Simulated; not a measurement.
# KCl (Pm-3m): a series of runs

The runs below take KCl through single point, equation of state, with PBEsol.

All numbers are computed with an electronic-structure code; they aren't measurements. Logs are shortened: lines on timing, memory, paths and dates and some standing lists are left out, and cuts for length are marked.

### 1 The structure

Symmetry: Pm-3m, No. 221, cubic system. The conventional cell has a = 3.839 Å, b = 3.839 Å, c = 3.839 Å, α = 90.00°, β = 90.00°, γ = 90.00°. K (site symmetry m-3m) has 8 Cl at 3.32 Å as nearest neighbours. Cl (site symmetry m-3m) has 8 K at 3.32 Å as nearest neighbours.

Measurements of this composition are mostly on another form, of space group No. 225.

### 2 Single point, PBEsol, 26.60 Å³/atom (volume scaled by 0.94)

File input.yaml:

```yaml
crystal:
  lattice:
    - [3.7608230702, 0.0, 0.0]
    - [0.0, 3.7608230702, 0.0]
    - [0.0, 0.0, 3.7608230702]
  atoms:
    - { symbol: K, position: [0.0, 0.0, 0.0] }
    - { symbol: Cl, position: [0.5, 0.5, 0.5] }
hamiltonian:
  xc: pbesol
  pseudopotentials: { kind: paw }
kpoints:
  mp_grid: { grid: [7, 7, 7] }
scf:
  occupations: { method: fermi_dirac, width: 0.05 }
output:
  forces: true
  stress: true
  eigenvalues: true
```

Potentials or basis: built-in PAW.

On the command line:

```sh
> dft run input.yaml --threads 2 --pin off --max-ram 5632MiB --backend cpu --events-out ev --progress --plain --runs-dir out
```

Log:

```text
Warning: RAYON_NUM_THREADS=2 ignored (pool sized by the plan → 2); use --threads N
Engine: dft, x86_64-unknown-linux-gnu
Pseudopotentials: kind: paw
Pseudopotential: K, paw, valence charge 9, recommended cutoff 420 eV (normal), K.paw
Pseudopotential: Cl, paw, valence charge 7, recommended cutoff 420 eV (normal), Cl.paw
Functional definition: PBEsol
  exchange = pbesol_x
  correlation = pbesol_c
Crystal: 2 atoms, lattice volume = 53.192 Å³
Basis set: ecut = 420 eV, 1021 PW (Γ), exchange–correlation on 54×54×54 points (8 copies of the dense FFT grid, shifted against one another)
Bands: 12, of which v1, the nominal top of the filled ones, is band 8 counted from 1 (7 counted from 0)
Symmetry: 48 space group operations
Space group: Pm-3m (ITA 221), of the structure as read, at distance tolerance 3.8e-5 Å
k-points: 20 of 343
Non-local potential: K, projectors of the file, l = 0: 3, l = 1: 2, l = 2: 2
Non-local potential: Cl, projectors of the file, l = 0: 2, l = 1: 2, l = 2: 2
PAW form: soft (Blöchl's): semilocal exchange-correlation on the pseudo side does not see the compensation charge
PAW frozen core: K, regenerated for the run's functional, and the local potential with it (the file was generated under x = pbe(κ = 0.804, μ = 0.2195149727645171), c = pbe(β = 0.06672455060314922))
PAW frozen core: Cl, regenerated for the run's functional, and the local potential with it (the file was generated under x = pbe(κ = 0.804, μ = 0.2195149727645171), c = pbe(β = 0.06672455060314922))
PAW one-centre angular grid: K, 110 points (default); XC on 64 Gauss nodes
PAW one-centre angular grid: Cl, 110 points (default); XC on 64 Gauss nodes
Initial density: superposition of atomic densities (neutral atoms: chi_scale 0, normalization atom), corrected by the library's trained network
Initial wavefunctions: pseudopotential atomic-orbital guess
Functional: x = pbesol(κ = 0.804, μ = 0.12345679012345678), c = pbesol(β = 0.046)
SCF iter   1: F=—  HF=-2580.636019 eV  |F-HF|=—  |Δ(HF+E_count)|=         —  Δρ=3.93e-3  dr2=1.17e-2  ethr=1.77e-3  ⟨swp⟩=5.8  Hψ=1498  notcnv=0
preconditioner: auto → none  [insulator: Δε(μ)=4.820 eV  Ē_g=15.194 eV  σ=0.050 eV  W_gap=1.00  n_scr=6 (ndim 8)  ℏωp=19.1 eV  f_vac=0.004  D(μ)=0.00/eV (n_scr^D=0)  ε∞_Penn≈2.6]
SCF iter   2: F=—  HF=-2580.631853 eV  |F-HF|=—  |Δ(HF+E_count)|=   4.17e-3  Δρ=1.13e-3  dr2=3.37e-4  ethr=7.30e-5  ⟨swp⟩=2.0  Hψ=556  notcnv=0
SCF iter   3: F=—  HF=-2580.631819 eV  |F-HF|=—  |Δ(HF+E_count)|=   3.44e-5  Δρ=4.74e-4  dr2=6.04e-5  ethr=2.10e-6  ⟨swp⟩=2.0  Hψ=382  notcnv=0
SCF iter   4: F=—  HF=-2580.631831 eV  |F-HF|=—  |Δ(HF+E_count)|=   1.25e-5  Δρ=5.82e-5  dr2=9.56e-7  ethr=3.78e-7  ⟨swp⟩=2.0  Hψ=380  notcnv=0
iter 5 did not close the SCF: its close was put off for the readings that it lacked (scf_convergence_deferred on its scf_iter line)
SCF iter   5: F=-2580.631831 eV  HF=-2580.631831 eV  |F-HF|=2.34e-8  |Δ(HF+E_count)|=   3.79e-7  Δρ=7.36e-6  dr2=1.25e-8  ethr=5.98e-9  ⟨swp⟩=3.0  Hψ=424  notcnv=0
SCF iter   6: F=-2580.631831 eV  HF=-2580.631831 eV  |F-HF|=2.35e-10  |Δ(HF+E_count)|=   2.78e-8  Δρ=1.02e-6  dr2=3.87e-10  ethr=7.81e-11  ⟨swp⟩=2.0  Hψ=860  notcnv=0
SCF 1 converged in 6 iterations: F = -2580.631831 eV  dr2 = 3.87e-10
SCF converged after 6 iterations
Free energy (F): -2580.631831 eV
Harris-Foulkes:  -2580.631831 eV  (|F-HF|=2.35e-10)
Internal energy: -2580.631831 eV  (E = F + TS)
E sigma→0 (E₀):  -2580.631831 eV
Fermi energy:    5.063572 eV
--- Per-component energies (eV) ---
  E_band       = -112.660022
  E_kinetic    = 415.219158
  E_local      = -732.638049  (includes V_loc(G=0)·N_el)
  E_nonlocal   = 42.388698
  E_hartree    = 237.454574
  E_xc         = -240.082298
  E_vxc        = -285.886138  (∫ρ·V_xc dr)
  E_paw        = -1403.585045  (= ΣΔE_a)
  E_vpaw       = -26.653117  (= ΣTr[D̂ρ^β])
  E_aug_tail   = 0.000091  (compensation charges beyond the density's cutoff)
  E_ewald      = -899.575278
  E_core_change = 0.186317  (= ΣΔE_core)
  E_smearing   = -0.000000  (= −TS)
  E_closure    = 0.000000  (closes the sum)
  Σ components = -2580.631831   (vs F -2580.631831, Δ=0.00e0)
--- Forces (eV/Å), atoms counted from 1 ---
  atom   1  K     -0.00000000     0.00000000    -0.00000000
  atom   2  Cl     0.00000000    -0.00000000    -0.00000000
  max |Σ_I F_I| component: 1.22e-30 eV/Å
--- Stress (GPa, compression-positive) ---
       -0.383988      -0.000000       0.000000
       -0.000000      -0.383988       0.000000
        0.000000       0.000000      -0.383988
  P = ⅓ Tr σ = -0.3840 GPa (-3.840 kbar)
--- Band table (eV; the first three rows and the last of 20) ---
  k-point 0: bands = ["-25.2213", "-10.1082", "-8.6617", "-8.6617", "-8.6617", "2.3432", "2.3432", "2.3432", "7.4400", "8.9324", "8.9324", "13.2615"]
  k-point 1: bands = ["-25.2164", "-10.1407", "-8.6543", "-8.6543", "-8.6384", "1.9235", "2.3389", "2.3389", "7.9343", "9.1088", "9.3886", "13.1857"]
  k-point 2: bands = ["-25.2055", "-10.2170", "-8.6374", "-8.6374", "-8.5776", "1.1630", "2.3282", "2.3282", "9.0055", "9.6111", "10.4061", "13.1002"]
  k-point 19: bands = ["-25.1529", "-9.6596", "-8.8607", "-8.8604", "-8.8604", "1.1289", "1.1289", "1.1742", "10.9503", "11.2635", "11.2635", "12.5429"]
```

Wall time 0.28 s (2 threads of AMD EPYC 9R45 (Zen 5), shared host); peak memory 0.34 GiB.

What came out:

| Property | Result |
| --- | --- |
| Free energy | -2580.6318 eV |
| Pressure | -0.4 GPa |
| Band gap on the k mesh | 4.90 eV, indirect (least direct gap 5.10 eV) |

Caveat: odd divisions of the mesh miss points on the zone boundary, where band edges often lie, so the gap on the mesh can be too wide; the PAW data sets come from PBE, with cores solved anew for the run's functional, which leaves a small shift of forces and pressure.

### 3 Single point, PBEsol, 27.16 Å³/atom (volume scaled by 0.96)

input.yaml, as its differences from that of step 2:

```diff
@@ -2,5 +2,5 @@
   lattice:
-    - [3.7608230702, 0.0, 0.0]
-    - [0.0, 3.7608230702, 0.0]
-    - [0.0, 0.0, 3.7608230702]
+    - [3.7873086124, 0.0, 0.0]
+    - [0.0, 3.7873086124, 0.0]
+    - [0.0, 0.0, 3.7873086124]
   atoms:
```

Potentials or basis: built-in PAW.

On the command line:

```sh
> dft run input.yaml --threads 2 --pin off --max-ram 5632MiB --backend cpu --events-out ev --progress --plain --runs-dir out
```

Wall time 0.27 s (2 threads of AMD EPYC 9R45 (Zen 5), shared host); peak memory 0.34 GiB.

It converged, with:

- Free energy: -2580.6277 eV
- Pressure: -0.8 GPa
- Band gap on the k mesh: 4.81 eV, indirect (least direct gap 5.00 eV)

Caveat: odd divisions of the mesh miss points on the zone boundary, where band edges often lie, so the gap on the mesh can be too wide; the PAW data sets come from PBE, with cores solved anew for the run's functional, which leaves a small shift of forces and pressure.

### 4 Single point, PBEsol, 27.73 Å³/atom (volume scaled by 0.98)

input.yaml, as its differences from that of step 3:

```diff
@@ -2,5 +2,5 @@
   lattice:
-    - [3.7873086124, 0.0, 0.0]
-    - [0.0, 3.7873086124, 0.0]
-    - [0.0, 0.0, 3.7873086124]
+    - [3.8134288075, 0.0, 0.0]
+    - [0.0, 3.8134288075, 0.0]
+    - [0.0, 0.0, 3.8134288075]
   atoms:
```

On the command line:

```sh
> dft run input.yaml --threads 2 --pin off --max-ram 5632MiB --backend cpu --events-out ev --progress --plain --runs-dir out
```

Wall time 0.29 s (2 threads of AMD EPYC 9R45 (Zen 5), shared host); peak memory 0.34 GiB.

Results (log left out):

| Item | Value |
| --- | --- |
| Free energy | -2580.6209 eV |
| Pressure | -1.1 GPa |
| Band gap on the k mesh | 4.73 eV, indirect (least direct gap 4.91 eV) |

Caveat: odd divisions of the mesh miss points on the zone boundary, where band edges often lie, so the gap on the mesh can be too wide; the PAW data sets come from PBE, with cores solved anew for the run's functional, which leaves a small shift of forces and pressure.

### 5 Single point, PBEsol, 28.29 Å³/atom

input.yaml, as its differences from that of step 4:

```diff
@@ -2,5 +2,5 @@
   lattice:
-    - [3.8134288075, 0.0, 0.0]
-    - [0.0, 3.8134288075, 0.0]
-    - [0.0, 0.0, 3.8134288075]
+    - [3.839196, 0.0, 0.0]
+    - [0.0, 3.839196, 0.0]
+    - [0.0, 0.0, 3.839196]
   atoms:
```

On the command line:

```sh
> dft run input.yaml --threads 2 --pin off --max-ram 5632MiB --backend cpu --events-out ev --progress --plain --runs-dir out
```

Wall time 0.28 s (2 threads of AMD EPYC 9R45 (Zen 5), shared host); peak memory 0.34 GiB.

It converged, with:

* Free energy: -2580.6118 eV
* Pressure: -1.4 GPa
* Band gap on the k mesh: 4.64 eV, indirect (least direct gap 4.83 eV)

Caveat: odd divisions of the mesh miss points on the zone boundary, where band edges often lie, so the gap on the mesh can be too wide; the PAW data sets come from PBE, with cores solved anew for the run's functional, which leaves a small shift of forces and pressure.

### 6 Single point, PBEsol, 28.86 Å³/atom (volume scaled by 1.02)

input.yaml, as its differences from that of step 5:

```diff
@@ -2,5 +2,5 @@
   lattice:
-    - [3.839196, 0.0, 0.0]
-    - [0.0, 3.839196, 0.0]
-    - [0.0, 0.0, 3.839196]
+    - [3.8646218801, 0.0, 0.0]
+    - [0.0, 3.8646218801, 0.0]
+    - [0.0, 0.0, 3.8646218801]
   atoms:
```

Potentials or basis: built-in PAW.

On the command line:

```sh
> dft run input.yaml --threads 2 --pin off --max-ram 5632MiB --backend cpu --events-out ev --progress --plain --runs-dir out
```

Wall time 0.29 s (2 threads of AMD EPYC 9R45 (Zen 5), shared host); peak memory 0.33 GiB.

The run converged. Its results:

```yaml
Free_energy: -2580.6006 eV
Pressure: -1.7 GPa
Band_gap_on_the_k_mesh: 4.57 eV, indirect (least direct gap 4.75 eV)
```

Caveat: odd divisions of the mesh miss points on the zone boundary, where band edges often lie, so the gap on the mesh can be too wide; the PAW data sets come from PBE, with cores solved anew for the run's functional, which leaves a small shift of forces and pressure.

### 7 Single point, PBEsol, 29.43 Å³/atom (volume scaled by 1.04)

input.yaml, as its differences from that of step 6:

```diff
@@ -2,5 +2,5 @@
   lattice:
-    - [3.8646218801, 0.0, 0.0]
-    - [0.0, 3.8646218801, 0.0]
-    - [0.0, 0.0, 3.8646218801]
+    - [3.8897175305, 0.0, 0.0]
+    - [0.0, 3.8897175305, 0.0]
+    - [0.0, 0.0, 3.8897175305]
   atoms:
```

On the command line:

```sh
> dft run input.yaml --threads 2 --pin off --max-ram 5632MiB --backend cpu --events-out ev --progress --plain --runs-dir out
```

Wall time 0.29 s (2 threads of AMD EPYC 9R45 (Zen 5), shared host); peak memory 0.34 GiB.

The run converged. Its results:

| Quantity | Value |
| --- | --- |
| Free energy | -2580.5876 eV |
| Pressure | -1.9 GPa |
| Band gap on the k mesh | 4.49 eV, indirect (least direct gap 4.67 eV) |

Caveat: odd divisions of the mesh miss points on the zone boundary, where band edges often lie, so the gap on the mesh can be too wide; the PAW data sets come from PBE, with cores solved anew for the run's functional, which leaves a small shift of forces and pressure.

### 8 Single point, PBEsol, 29.99 Å³/atom (volume scaled by 1.06)

input.yaml, as its differences from that of step 7:

```diff
@@ -2,5 +2,5 @@
   lattice:
-    - [3.8897175305, 0.0, 0.0]
-    - [0.0, 3.8897175305, 0.0]
-    - [0.0, 0.0, 3.8897175305]
+    - [3.9144934694, 0.0, 0.0]
+    - [0.0, 3.9144934694, 0.0]
+    - [0.0, 0.0, 3.9144934694]
   atoms:
@@ -19 +19,5 @@
   eigenvalues: true
+  write_density: true
+  write_potential: true
+  elf: true
+  volumetric_format: npy
```

On the command line:

```sh
> dft run input.yaml --threads 2 --pin off --max-ram 5632MiB --backend cpu --events-out ev --progress --plain --runs-dir out
```

Run time: 0.34 s. Hardware: 2 threads of AMD EPYC 9R45 (Zen 5), shared host; peak memory 0.34 GiB.

It converged, with:

```
Free energy            : -2580.5731 eV
Pressure               : -2.2 GPa
Band gap on the k mesh : 4.42 eV, indirect (least direct gap 4.60 eV)
```

Caveat: odd divisions of the mesh miss points on the zone boundary, where band edges often lie, so the gap on the mesh can be too wide; the PAW data sets come from PBE, with cores solved anew for the run's functional, which leaves a small shift of forces and pressure.

### 9 Equation of state, PBEsol

Potentials or basis: built-in PAW.

This step only gathers the single runs of the series.

Results:

```yaml
Equilibrium_volume: "26.11 Å³/atom (rough: see the caveat)"
Bulk_modulus: 22 GPa (rough)
```

Energy against volume, from the lowest point:
| volume (Å³/atom) | energy (meV/atom) |
| --- | --- |
| 26.596 | 0.00 |
| 27.162 | 2.08 |
| 27.728 | 5.48 |
| 28.294 | 10.04 |
| 28.860 | 15.62 |
| 29.426 | 22.10 |
| 29.991 | 29.36 |

Caveat: the minimum lies near or beyond the end of the volumes run.
